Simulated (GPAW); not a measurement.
# Rh (Fm-3m) in GPAW: settings compared, part 2 of 2

GPAW 26.7.0. The steps go on from the part before.

## (3) Relaxation of cell and atoms, PBEsol

Contents of run.py:

```python
from ase import Atoms
from ase.filters import FrechetCellFilter
from ase.io import write
from ase.optimize import BFGS
from gpaw import GPAW, PW, setup_paths

setup_paths.insert(0, '.')

atoms = Atoms(['Rh'],
              cell=[[0.0, 1.89785, 1.89785],
                    [1.89785, 0.0, 1.89785],
                    [1.89785, 1.89785, 0.0]],
              scaled_positions=[[0.0, 0.0, 0.0]],
              pbc=True)

calc = GPAW(mode=PW(600),
            xc='PBEsol',
            kpts={'size': (12, 12, 12), 'gamma': True},
            occupations={'name': 'fermi-dirac', 'width': 0.05},
            nbands=16,
            convergence={'density': 1e-05, 'forces': 0.0001},
            maxiter=150,
            txt='gpaw.txt')
atoms.calc = calc
opt = BFGS(FrechetCellFilter(atoms), trajectory='relax.traj', logfile='-')
done = opt.run(fmax=0.02, steps=60)
calc.write('gs.gpw')
write('result.traj', atoms)
print('Converged:', done)
print('Cell:', atoms.cell.cellpar().round(4))
print('Volume:', round(atoms.get_volume(), 4))
print(atoms.get_scaled_positions().round(5))
```

Potentials or basis: PAW data sets generated in the run's folder for this functional, pw.

Launch:

```console
> gpaw-setup -f PBEsol Rh
> OMP_NUM_THREADS=1 python run.py
```

gpaw.txt:

```text
__  _  _
 | _ |_)|_||  |
 |__||  | ||/\| - 26.7.0

Input parameters:
  mode=PW(ecut=600.0),
  convergence={'density': 1e-05, 'forces': 0.0001},
  kpts=MonkhorstPack(size=(12, 12, 12), gamma=True),
  maxiter=150,
  nbands=16,
  occupations=Occupations(name='fermi-dirac', width=0.05),
  xc=XC(name='PBEsol')

Diagonalizing LCAO Hamiltonian
Converting LCAO to pw mode

       Rh

Atoms  # Å, Bohr magnetons
|   | symbol |        x |        y |        z |    initial magnetic moments |
|---|--------|----------|----------|----------|-----------------------------|
| 0 |     Rh | 0.000000 | 0.000000 | 0.000000 | ( 0.0000,  0.0000,  0.0000) |

Unit cell  # Å
| periodic |        x |        y |        z |  lengths |    angles |
|----------|----------|----------|----------|----------|-----------|
|      yes | 0.000000 | 1.897850 | 1.897850 | 2.683965 | 60.000000 |
|      yes | 1.897850 | 0.000000 | 1.897850 | 2.683965 | 60.000000 |
|      yes | 1.897850 | 1.897850 | 0.000000 | 2.683965 | 60.000000 |

Number of symmetries: 48
Symmetry operations  # r_c * U_cc + t_c -> r_c
|    | kind |            matrix            |
|----|------|------------------------------|
|  0 |  σ   |  1, 0, 0,  1, 0,-1,  1,-1, 0 |
|  1 |  C2  |  1, 0, 0,  1,-1, 0,  1, 0,-1 |
|  2 |  E   |  1, 0, 0,  0, 1, 0,  0, 0, 1 |
|  3 |  σ   |  1, 0, 0,  0, 0, 1,  0, 1, 0 |
|  4 |  C4  |  1, 0,-1,  1, 0, 0,  1,-1, 0 |
|  5 |  S6  |  1, 0,-1,  1,-1, 0,  1, 0, 0 |
|  6 |  σ   |  1, 0,-1,  0, 1,-1,  0, 0,-1 |
|  7 |  C3  |  1, 0,-1,  0, 0,-1,  0, 1,-1 |
|  8 |  S6  |  1,-1, 0,  1, 0, 0,  1, 0,-1 |
|  9 |  C4  |  1,-1, 0,  1, 0,-1,  1, 0, 0 |
| 10 |  C3  |  1,-1, 0,  0,-1, 1,  0,-1, 0 |
| 11 |  σ   |  1,-1, 0,  0,-1, 0,  0,-1, 1 |
| 12 |  σ   |  0, 1, 0,  1, 0, 0,  0, 0, 1 |
| 13 |  C4  |  0, 1, 0,  0, 1,-1, -1, 1, 0 |
| 14 |  C3  |  0, 1, 0,  0, 0, 1,  1, 0, 0 |
| 15 |  S6  |  0, 1, 0, -1, 1, 0,  0, 1,-1 |
| 16 |  C2  |  0, 1,-1,  1, 0,-1,  0, 0,-1 |
[... 17 lines left out ...]
| 34 |  S4  |  0,-1, 0,  0,-1, 1,  1,-1, 0 |
| 35 |  C2  |  0,-1, 0, -1, 0, 0,  0, 0,-1 |
| 36 |  C2  | -1, 1, 0,  0, 1, 0,  0, 1,-1 |
| 37 |  S6  | -1, 1, 0,  0, 1,-1,  0, 1, 0 |
| 38 |  S4  | -1, 1, 0, -1, 0, 1, -1, 0, 0 |
| 39 |  C3  | -1, 1, 0, -1, 0, 0, -1, 0, 1 |
| 40 |  S6  | -1, 0, 1,  0, 0, 1,  0,-1, 1 |
| 41 |  C2  | -1, 0, 1,  0,-1, 1,  0, 0, 1 |
| 42 |  C3  | -1, 0, 1, -1, 1, 0, -1, 0, 0 |
| 43 |  S4  | -1, 0, 1, -1, 0, 0, -1, 1, 0 |
| 44 |  C2  | -1, 0, 0,  0, 0,-1,  0,-1, 0 |
| 45 |  i   | -1, 0, 0,  0,-1, 0,  0, 0,-1 |
| 46 |  σ   | -1, 0, 0, -1, 1, 0, -1, 0, 1 |
| 47 |  C2  | -1, 0, 0, -1, 0, 1, -1, 1, 0 |

BZ-sampling:
  Number of BZ points: 1728
  Number of IBZ points: 72

  Monkhorst-Pack size: [12, 12, 12]
  Monkhorst-Pack shift: [0.041666666666666664, 0.041666666666666664, 0.041666666666666664]

K-points  # in reciprocal-cell coordinates
|     |                                coordinates |     weight |
|-----|--------------------------------------------|------------|
|   0 | ( -0.00000000,  -0.00000000,  -0.00000000) | 0.00057870 |
|   1 | (  0.08333333,   0.08333333,  -0.00000000) | 0.00347222 |
|   2 | (  0.08333333,   0.08333333,   0.08333333) | 0.00462963 |
|   3 | (  0.16666667,   0.08333333,   0.08333333) | 0.00694444 |
|   4 | (  0.16666667,   0.16666667,  -0.00000000) | 0.00347222 |
|   5 | (  0.16666667,   0.16666667,   0.08333333) | 0.01388889 |
|   6 | (  0.16666667,   0.16666667,   0.16666667) | 0.00462963 |
|   7 | (  0.25000000,   0.16666667,   0.08333333) | 0.01388889 |
|   8 | (  0.25000000,   0.16666667,   0.16666667) | 0.01388889 |
|   9 | (  0.25000000,   0.25000000,  -0.00000000) | 0.00347222 |
| ... |                                            |            |
|  71 | (  0.50000000,   0.50000000,   0.50000000) | 0.00231481 |

Plane wave coefficients: 471
Cutoff: 600.0 eV

Spin-components: 1 (collinear spins)
Bands:           16
Projectors:      6
Spin-degeneracy: 2
Datatype:        complex128

Parallelization:
  kpt:    1
  domain: 1
  band:   1

Density:
  Valence electrons: 15.0
  Components: 1
  Grid points: [16 16 16]
  Charge: 0.0  # |e|

Potential:
  Grid points: [16 16 16]

species:
  Rh:
    name:    Rhodium
    Z:       45.0
    valence: 15
    core:    30
    charge:  0.0  # [|e|]
    compensation charges:
      type: gauss
[... 183 lines left out ...]
| 43 |  S4  | -1, 0, 1, -1, 0, 0, -1, 1, 0 |
| 44 |  C2  | -1, 0, 0,  0, 0,-1,  0,-1, 0 |
| 45 |  i   | -1, 0, 0,  0,-1, 0,  0, 0,-1 |
| 46 |  σ   | -1, 0, 0, -1, 1, 0, -1, 0, 1 |
| 47 |  C2  | -1, 0, 0, -1, 0, 1, -1, 1, 0 |

BZ-sampling:
  Number of BZ points: 1728
  Number of IBZ points: 72

  Monkhorst-Pack size: [12, 12, 12]
  Monkhorst-Pack shift: [0.041666666666666664, 0.041666666666666664, 0.041666666666666664]

K-points  # in reciprocal-cell coordinates
|     |                                coordinates |     weight |
|-----|--------------------------------------------|------------|
|   0 | ( -0.00000000,  -0.00000000,  -0.00000000) | 0.00057870 |
|   1 | (  0.08333333,   0.08333333,  -0.00000000) | 0.00347222 |
|   2 | (  0.08333333,   0.08333333,   0.08333333) | 0.00462963 |
|   3 | (  0.16666667,   0.08333333,   0.08333333) | 0.00694444 |
|   4 | (  0.16666667,   0.16666667,  -0.00000000) | 0.00347222 |
|   5 | (  0.16666667,   0.16666667,   0.08333333) | 0.01388889 |
|   6 | (  0.16666667,   0.16666667,   0.16666667) | 0.00462963 |
|   7 | (  0.25000000,   0.16666667,   0.08333333) | 0.01388889 |
|   8 | (  0.25000000,   0.16666667,   0.16666667) | 0.01388889 |
|   9 | (  0.25000000,   0.25000000,  -0.00000000) | 0.00347222 |
| ... |                                            |            |
|  71 | (  0.50000000,   0.50000000,   0.50000000) | 0.00231481 |

Plane wave coefficients: 465
Cutoff: 600.0 eV

Spin-components: 1 (collinear spins)
Bands:           16
Projectors:      6
Spin-degeneracy: 2
Datatype:        complex128

Parallelization:
  kpt:    1
  domain: 1
  band:   1

Density:
  Valence electrons: 15.0
  Components: 1
  Grid points: [16 16 16]
  Charge: 0.0  # |e|

Potential:
  Grid points: [16 16 16]

species:
  Rh:
    name:    Rhodium
    Z:       45.0
    valence: 15
    core:    30
    charge:  0.0  # [|e|]
    compensation charges:
      type: gauss
      rc: 0.38  # [Å]
      lmax: 2
    cutoffs:
      filter: 2.48  # [Å]
      core: 2.35  # [Å]
    projectors
    | kind |    occ | energy [eV] | rcut [Å] |
    |------|--------|-------------|----------|
    |   5s |  1.000 |      -4.322 |    1.270 |
    |   4p |  6.000 |     -50.387 |    1.381 |
    |   5p |  0.000 |      -0.797 |    1.381 |
    |   4d |  8.000 |      -5.955 |    1.244 |
    |    s |        |      22.889 |    1.270 |
    |    d |        |      21.257 |    1.244 |

    Using partial waves for Rh as LCAO basis

Reference energy: -130069.661446  # eV

eigensolver:
  PPCG
  Converge bands: occupied
  niter=2

density mixing:
  MSR1-Mixer
  Pratt-step length: 0.05
  Maximum mixing coefficient: 0.75
  Old densities: 10
  SVD Regularization: 0.005
  Good broyden scale: 1.0
  Trust region scale: 1.0
  Backstep threshold: 4.0
  History deletion threshold: 6.0
  Fourier metric: weight=20.0, sigma=0.015

occupation numbers:
  Fermi-Dirac:
    width: 0.0500  # eV

poisson solver:
  ecut: 4800.0  # eV

xc functional:
  name: PBEsol with 2 nearest neighbor stencil

convergence criteria:
- Maximum integral of absolute [dens]ity change: 1e-05 electrons / valence electron
- Maximum change in the atomic [forces] across last 2 cycles: 0.0001 eV/Ang OR
Maximum error relative to the maximum force is below inf
- Maximum [total energy] change in last 3 cyles: 0.0005 eV / valence electron
- Maximum integral of absolute [eigenst]ate change: 4e-08 eV^2 / valence electron
maximum number of iterations: 150

SCF iterations
|iter     | |      energy | eigst |  dens |force |
|---------|-|-------------|-------|-------|------|
|iter:   1| |   -8.172045 | -2.87 |       |      |
|iter:   2| |   -8.171833 | -6.20 | -2.50 |      |
|iter:   3| |   -8.171144c| -4.97 | -2.56 |      |
|iter:   4| |   -8.171159c| -6.23 | -3.41 |      |
|iter:   5| |   -8.171170c| -6.08 | -3.70 |      |
|iter:   6| |   -8.171170c| -8.51c| -4.71 |      |
|iter:   7| |   -8.171170c| -7.56c| -4.99 |      |
|iter:   8| |   -8.171170c| -9.07c| -6.57c|      |
|iter:   9| |   -8.171170c| -9.94c| -6.98c|-24.77c|

Converged in 9 steps
Energy contributions relative to reference atoms: (reference = -130069.661446)

Energy contributions:
  Kinetic:          -5.130527
  Coulomb:           2.552852
  Zero:             -0.068923
  External:          0.000000
  Xc:               -5.520513
  Entropy:          -0.008120
  Spinorbit:         0.000000
  ----------------------------
  Free energy:      -8.175230
  Extrapolated:     -8.171170

dipole moment: (-11.510100, -11.510100, -11.510100)  # |e|*Ang

Fermi level: 11.905
Eigenvalues  # (at kpt = [-0.000, -0.000, -0.000])
| band index |      eig [eV] | occ [0-2] |
|------------|---------------|-----------|
|          0 |       -34.471 |     2.000 |
|          1 |       -34.471 |     2.000 |
|          2 |       -34.471 |     2.000 |
|          3 |         3.781 |     2.000 |
|          4 |         8.744 |     2.000 |
|          5 |         8.744 |     2.000 |
[... 8 lines left out ...]
|         14 |        44.117 |     0.000 |
|         15 |        44.136 |     0.000 |

No gap
No difference between direct/indirect transitions

Stress tensor  # eV/Ang^3
|         x |         y |         z |
|-----------|-----------|-----------|
| -0.000459 | -0.000000 |  0.000000 |
| -0.000000 | -0.000459 | -0.000000 |
|  0.000000 | -0.000000 | -0.000459 |

Forces  # eV/Ang
|       x |       y |       z |
|---------|---------|---------|
| 0.00000 | 0.00000 | 0.00000 |  # Rh   0

# Writing to gs.gpw (mode='')
```

What came out:

```
Free energy                            : -8.1752 eV
Relaxed volume                         : 13.60 Å³/atom
Relaxed cell                           : a = 2.679 Å, b = 2.679 Å, c = 2.679 Å, α = 60.00°, β = 60.00°, γ = 60.00°
Space group after relaxing (to 0.05 Å) : Fm-3m (No. 225)
Energy gained by relaxing              : 0.3 meV/atom
Ionic steps                            : 2
Pressure after relaxing                : 0.1 GPa
Band gap on the k mesh                 : none (metal or under the smearing width)
```

The path:
| step | energy change (eV) | largest force (eV/Å) | pressure (GPa) | volume (Å³) |
| --- | --- | --- | --- | --- |
| 1 | 0.0000 | 0.0000 | -1.44 | 13.67 |
| 2 | -0.0003 | 0.0000 | 0.07 | 13.60 |

Final structure:
```cif
data_structure
_symmetry_space_group_name_H-M 'P 1'
_symmetry_Int_Tables_number 1
_cell_length_a 2.6793
_cell_length_b 2.6793
_cell_length_c 2.6793
_cell_angle_alpha 60.000
_cell_angle_beta 60.000
_cell_angle_gamma 60.000
_cell_volume 13.60
loop_
_atom_site_label
_atom_site_type_symbol
_atom_site_fract_x
_atom_site_fract_y
_atom_site_fract_z
_atom_site_occupancy
Rh1 Rh 0.00000 0.00000 0.00000 1
```

Caveat: the real-space grid changes only in steps as the cell moves.
